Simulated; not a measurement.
# CaCl2 (P4_2/mnm): settings compared

One crystal, CaCl2, is run at these levels: LDA, PBE; tasks: relaxation of cell and atoms.

Everything below comes from runs of the program. Logs are shortened: lines on timing, memory, paths and dates and some standing lists are left out, and cuts for length are marked.

**1. The structure**

Symmetry: P4_2/mnm, No. 136, tetragonal system. Conventional cell: a = 6.405 Å, b = 6.405 Å, c = 4.184 Å, α = 90.00°, β = 90.00°, γ = 90.00°. Ca (site symmetry mmm) has 6 Cl at 2.75 Å as nearest neighbours. Cl (site symmetry m2m) is surrounded by 3 Ca at 2.75 Å.

The cell comes from a database or a generator and needn't be the stable form of this composition.

**2. Relaxation of cell and atoms, LDA**

Contents of input.yaml:

```yaml
crystal:
  lattice:
    - [6.40523845, 0.0, 0.0]
    - [0.0, 6.40523845, 0.0]
    - [0.0, 0.0, 4.18432545]
  atoms:
    - { symbol: Ca, position: [0.0, 0.0, 0.0] }
    - { symbol: Ca, position: [0.5, 0.5, 0.5] }
    - { symbol: Cl, position: [0.19679613, 0.80320387, 0.5] }
    - { symbol: Cl, position: [0.30320387, 0.30320387, 0.0] }
    - { symbol: Cl, position: [0.80320387, 0.19679613, 0.5] }
    - { symbol: Cl, position: [0.69679613, 0.69679613, 0.0] }
hamiltonian:
  xc: lda
  pseudopotentials: { kind: paw }
kpoints:
  mp_grid: { grid: [3, 3, 5] }
scf:
  occupations: { method: fermi_dirac, width: 0.05 }
output:
  forces: true
  stress: true
  eigenvalues: true
relax:
  f_tol: 0.01
  max_steps: 40
  cell: { stress_tol: 0.05 }
```

Potentials or basis: built-in PAW.

Launch:

```sh
dft run input.yaml --threads 2 --pin off --max-ram 5632MiB --backend cpu --events-out ev --progress --plain --runs-dir out
```

Log:

```text
Warning: RAYON_NUM_THREADS=2 ignored (pool sized by the plan → 2); use --threads N
Engine: dft, aarch64-unknown-linux-gnu
Pseudopotentials: kind: paw
Pseudopotential: Ca, paw, valence charge 10, recommended cutoff 420 eV (normal), Ca.paw
Pseudopotential: Cl, paw, valence charge 7, recommended cutoff 420 eV (normal), Cl.paw
Functional definition: SPW92
  exchange = slater_x
  correlation = pw_c
Crystal: 6 atoms, lattice volume = 171.671 Å³
Basis set: ecut = 420 eV, 3337 PW (Γ)
Bands: 30, of which v1, the nominal top of the filled ones, is band 24 counted from 1 (23 counted from 0)
Symmetry: 16 space group operations
Space group: P42/mnm (ITA 136), of the structure as read, at distance tolerance 5.6e-5 Å
k-points: 9 of 45
Non-local potential: Ca, projectors of the file, l = 0: 3, l = 1: 2, l = 2: 2
Non-local potential: Cl, projectors of the file, l = 0: 2, l = 1: 2, l = 2: 2
PAW form: soft (Blöchl's): semilocal exchange-correlation on the pseudo side does not see the compensation charge
PAW frozen core: Ca, regenerated for the run's functional, and the local potential with it (the file was generated under x = pbe(κ = 0.804, μ = 0.2195149727645171), c = pbe(β = 0.06672455060314922))
PAW frozen core: Cl, regenerated for the run's functional, and the local potential with it (the file was generated under x = pbe(κ = 0.804, μ = 0.2195149727645171), c = pbe(β = 0.06672455060314922))
PAW one-centre angular grid: Ca, 110 points (default); XC on 64 Gauss nodes
PAW one-centre angular grid: Cl, 110 points (default); XC on 64 Gauss nodes
Initial density: superposition of atomic densities (neutral atoms: chi_scale 0, normalization atom), corrected by the library's trained network
Initial wavefunctions: pseudopotential atomic-orbital guess
Functional: x = slater, c = lda
SCF iter   1: F=—  HF=-7735.903082 eV  |F-HF|=—  |Δ(HF+E_count)|=         —  Δρ=6.05e-3  dr2=6.88e-2  ethr=1.77e-3  ⟨swp⟩=10.1  Hψ=1528  notcnv=0
preconditioner: auto → Resta (q_TF=auto, 2.206 Å⁻¹)  ε∞=2.7  [insulator: Δε(μ)=4.907 eV  Ē_g=14.264 eV  σ=0.050 eV  W_gap=1.00  n_scr=38 (ndim 8)  ℏωp=18.8 eV  f_vac=0.095  D(μ)=0.00/eV (n_scr^D=0)  ε∞_Penn≈2.7]
SCF iter   2: F=—  HF=-7735.884516 eV  |F-HF|=—  |Δ(HF+E_count)|=   1.86e-2  Δρ=3.09e-3  dr2=1.37e-2  ethr=1.43e-4  ⟨swp⟩=2.6  Hψ=464  notcnv=0  defer=4
SCF iter   3: F=—  HF=-7735.880814 eV  |F-HF|=—  |Δ(HF+E_count)|=   3.70e-3  Δρ=5.29e-4  dr2=3.56e-4  ethr=2.86e-5  ⟨swp⟩=2.1  Hψ=342  notcnv=0  defer=8
SCF iter   4: F=—  HF=-7735.880844 eV  |F-HF|=—  |Δ(HF+E_count)|=   3.04e-5  Δρ=7.98e-5  dr2=1.33e-5  ethr=7.42e-7  ⟨swp⟩=2.0  Hψ=385  notcnv=0  defer=8
SCF iter   5: F=—  HF=-7735.880847 eV  |F-HF|=—  |Δ(HF+E_count)|=   2.60e-6  Δρ=2.30e-5  dr2=1.20e-6  ethr=2.78e-8  ⟨swp⟩=2.0  Hψ=367  notcnv=0  defer=8
SCF iter   6: F=-7735.880847 eV  HF=-7735.880847 eV  |F-HF|=1.31e-8  |Δ(HF+E_count)|=   2.11e-7  Δρ=4.00e-6  dr2=4.59e-8  ethr=2.08e-10  ⟨swp⟩=8.4  Hψ=1393  notcnv=0
SCF 1 converged in 6 iterations: F = -7735.880847 eV  dr2 = 4.59e-8
relax step   1: F+E_penalty+E_count = -7735.88084694 eV  Δ(F+E_penalty+E_count) = +0.000e0 eV  max|allowed force component| = 5.730e-2 eV/Å  Δτ_max = 0.0000 Å  P = -2.851 GPa  Ω = 171.671 Å³  (6 SCF iters, dr2 threshold 1.00e-7 eV, accepted)
Crystal: 6 atoms, lattice volume = 157.029 Å³
Basis set: ecut = 420 eV, 3049 PW (Γ)
[... 47 lines left out ...]
Free energy (F): -7736.009488 eV
Harris-Foulkes:  -7736.009488 eV  (|F-HF|=1.82e-12)
Internal energy: -7736.009488 eV  (E = F + TS)
E sigma→0 (E₀):  -7736.009488 eV
Fermi energy:    4.613794 eV
--- Per-component energies (eV) ---
  E_band       = -416.518204
  E_kinetic    = 1203.184465
  E_local      = -2752.279499  (includes V_loc(G=0)·N_el)
  E_nonlocal   = 254.756591
  E_hartree    = 915.727647
  E_xc         = -696.257202
  E_vxc        = -828.676923  (∫ρ·V_xc dr)
  E_paw        = -4133.815121  (= ΣΔE_a)
  E_vpaw       = -124.958442  (= ΣTr[D̂ρ^β])
  E_aug_tail   = 0.000387  (compensation charges beyond the density's cutoff)
  E_ewald      = -2528.655053
  E_core_change = 1.328298  (= ΣΔE_core)
  E_smearing   = -0.000000  (= −TS)
  E_closure    = 0.000000  (closes the sum)
  Σ components = -7736.009488   (vs F -7736.009488, Δ=0.00e0)
--- Forces (eV/Å), atoms counted from 1 ---
  atom   1  Ca    -0.00000000    -0.00000000     0.00000000
  atom   2  Ca    -0.00000000    -0.00000000     0.00000000
  atom   3  Cl     0.00009724    -0.00009724     0.00000000
  atom   4  Cl    -0.00009724    -0.00009724    -0.00000000
  atom   5  Cl    -0.00009724     0.00009724    -0.00000000
  atom   6  Cl     0.00009724     0.00009724     0.00000000
  max |Σ_I F_I| component: 1.52e-18 eV/Å
--- Stress (GPa, compression-positive) ---
       -0.000599       0.000000       0.000000
        0.000000      -0.000599       0.000000
        0.000000       0.000000      -0.001539
  P = ⅓ Tr σ = -0.0009 GPa (-0.009 kbar)
--- Band table (eV; the first three rows and the last of 9) ---
  k-point 0: bands = ["-35.7036", "-35.7014", "-17.0861", "-17.0861", "-17.0078", "-17.0078", "-16.9924", "-16.9833", "-11.2014", "-10.7252", "-10.5425", "-10.5425", "-1.0276", "-0.0131", "-0.0119", "0.5948", "0.5948", "0.6724", "0.6724", "0.7695", "1.5847", "1.8195", "1.8195", "2.0812", "7.1402", "7.3711", "7.9172", "8.2596", "8.2676", "8.2676"]
  k-point 1: bands = ["-35.7018", "-35.7001", "-17.0688", "-17.0688", "-17.0412", "-17.0349", "-17.0057", "-17.0057", "-11.0668", "-10.6754", "-10.5798", "-10.5798", "-0.8091", "0.0565", "0.1857", "0.3637", "0.3637", "0.4249", "0.9229", "0.9229", "1.0185", "1.6298", "1.6298", "1.9067", "7.6452", "8.0341", "8.1174", "8.1174", "8.1251", "8.3945"]
  k-point 2: bands = ["-35.6988", "-35.6981", "-17.1178", "-17.1160", "-17.0400", "-17.0400", "-17.0028", "-17.0028", "-10.7988", "-10.6451", "-10.6408", "-10.6408", "-0.3293", "0.0265", "0.0729", "0.1869", "0.3575", "0.3575", "0.7211", "0.9229", "0.9229", "1.3447", "1.3447", "1.3940", "8.1313", "8.3129", "8.3129", "8.3968", "8.6093", "8.7607"]
  k-point 8: bands = ["-35.6985", "-35.6983", "-17.1278", "-17.1169", "-17.0409", "-17.0265", "-17.0052", "-17.0027", "-10.7536", "-10.6972", "-10.6577", "-10.6147", "-0.5247", "-0.3742", "-0.0726", "-0.0593", "0.5556", "0.6463", "0.7754", "0.9235", "1.2823", "1.4259", "1.5441", "1.6398", "7.7110", "8.0276", "8.1835", "8.6675", "8.7335", "8.9306"]
--- Relaxed structure (4 steps of the walk, 4 accepted, 1 SCFs on fresh bases) ---
  F+E_penalty+E_count = -7736.00948817 eV   max|allowed force component| = 9.724e-5 eV/Å   (the final SCF, on the basis selected at the relaxed cell)
  cell:  # Å, volume = 158.2241 Å³
    - [6.2368586607907845, 3.329418282974299e-34, 1.1098075413472231e-34]
    - [7.768642660273364e-34, 6.2368586607907845, 1.1098060943247662e-34]
    - [1.4499976614399787e-34, 7.249987523958956e-35, 4.067624074096697]
  atoms:
    - { symbol: Ca, position: [-4.513814459623564e-20, 9.027628919247091e-20, -1.1195169236597961e-34] }
    - { symbol: Ca, position: [0.5, 0.5, 0.49999999999999994] }
    - { symbol: Cl, position: [0.1971906040417974, 0.8028093959582027, 0.49999999999999994] }
    - { symbol: Cl, position: [0.3028093959582026, 0.3028093959582026, -2.5865808723426654e-34] }
    - { symbol: Cl, position: [0.8028093959582027, 0.1971906040417974, 0.49999999999999994] }
    - { symbol: Cl, position: [0.6971906040417973, 0.6971906040417973, -2.126308507434868e-34] }
```

It took 7.3 s on 2 threads of Arm Neoverse V2, shared host; peak memory 0.39 GiB.

Results:

```
Free energy                            : -7736.0095 eV
Relaxed volume                         : 26.37 Å³/atom
Relaxed cell                           : a = 6.237 Å, b = 6.237 Å, c = 4.068 Å, α = 90.00°, β = 90.00°, γ = 90.00°
Space group after relaxing (to 0.05 Å) : P4_2/mnm (No. 136)
Energy gained by relaxing              : 21.4 meV/atom
Ionic steps                            : 5
Pressure after relaxing                : 0.0 GPa
Band gap on the k mesh                 : 5.06 eV, direct
```

The path:
| step | energy change (eV) | largest force (eV/Å) | volume (Å³) |
| --- | --- | --- | --- |
| 1 | 0.0000 | 0.0810 | 171.67 |
| 2 | -0.1265 | 0.0635 | 157.03 |
| 3 | -0.1288 | 0.0156 | 158.36 |
| 4 | -0.1289 | 0.0001 | 158.22 |
| 5 | -0.1286 | 0.0001 | 158.22 |

Final structure:
```
Ca Cl
1.0
     6.23686    0.00000    0.00000
     0.00000    6.23686    0.00000
     0.00000    0.00000    4.06762
Ca Cl
2 4
Cartesian
  0.0000 0.0000 0.0000
  3.1184 3.1184 2.0338
  1.2298 5.0070 2.0338
  1.8886 1.8886 0.0000
  5.0070 1.2298 2.0338
  4.3483 4.3483 0.0000
```

Caveat: odd divisions of the mesh miss points on the zone boundary, where band edges often lie, so the gap on the mesh can be too wide; the plane-wave basis is chosen anew once the cell has moved, so the energies of steps on either side of that aren't comparable; the PAW data sets come from PBE, with cores solved anew for the run's functional, which leaves a small shift of forces and pressure. A k mesh can miss the band edges.

**3. Relaxation of cell and atoms, PBE**

Edit input.yaml of step 2 so:

```diff
@@ -13,3 +13,3 @@
 hamiltonian:
-  xc: lda
+  xc: pbe
   pseudopotentials: { kind: paw }
@@ -23,2 +23,6 @@
   eigenvalues: true
+  write_density: true
+  write_potential: true
+  elf: true
+  volumetric_format: npy
 relax:
```

Potentials or basis: built-in PAW.

Launch:

```sh
dft run input.yaml --threads 2 --pin off --max-ram 5632MiB --backend cpu --events-out ev --progress --plain --runs-dir out
```

Wall time 6.7 s (2 threads of Arm Neoverse V2, shared host); peak memory 0.41 GiB.

It converged, with:

```
Free energy                            : -7966.1958 eV
Relaxed volume                         : 29.15 Å³/atom
Relaxed cell                           : a = 6.453 Å, b = 6.453 Å, c = 4.200 Å, α = 90.00°, β = 90.00°, γ = 90.00°
Space group after relaxing (to 0.05 Å) : P4_2/mnm (No. 136)
Energy gained by relaxing              : 1.0 meV/atom
Ionic steps                            : 4
Pressure after relaxing                : 0.0 GPa
Band gap on the k mesh                 : 5.33 eV, direct
```

Forces in eV/Å, atoms in the order of the input:
```
Ca   0.000  0.000  0.000
Ca   0.000  0.000  0.000
Cl  -0.002  0.002  0.000
Cl   0.002  0.002  0.000
Cl   0.002 -0.002  0.000
Cl  -0.002 -0.002  0.000
```

Step by step:
| step | energy change (eV) | largest force (eV/Å) | volume (Å³) |
| --- | --- | --- | --- |
| 1 | 0.0000 | 0.0103 | 171.67 |
| 2 | -0.0060 | 0.0142 | 174.97 |
| 3 | -0.0062 | 0.0028 | 174.91 |
| 4 | -0.0062 | 0.0028 | 174.91 |

Final structure:
```
Ca Cl
1.0
     6.45330    0.00000    0.00000
     0.00000    6.45330    0.00000
     0.00000    0.00000    4.19991
Ca Cl
2 4
Direct
  0.00000 0.00000 0.00000
  0.50000 0.50000 0.50000
  0.19631 0.80369 0.50000
  0.30369 0.30369 0.00000
  0.80369 0.19631 0.50000
  0.69631 0.69631 0.00000
```

Levels at points of the mesh, in eV from the valence-band top:
| k point | band 21 | band 22 | band 23 | band 24 | band 25 | band 26 | band 27 | band 28 |
| --- | --- | --- | --- | --- | --- | --- | --- | --- |
| (0.00, 0.00, 0.00) | -0.50 | -0.25 | -0.25 | 0.00 | 5.33 | 5.47 | 5.82 | 6.25 |

Caveat: odd divisions of the mesh miss points on the zone boundary, where band edges often lie, so the gap on the mesh can be too wide; the plane-wave basis is chosen anew once the cell has moved, so the energies of steps on either side of that aren't comparable. A k mesh can miss the band edges.
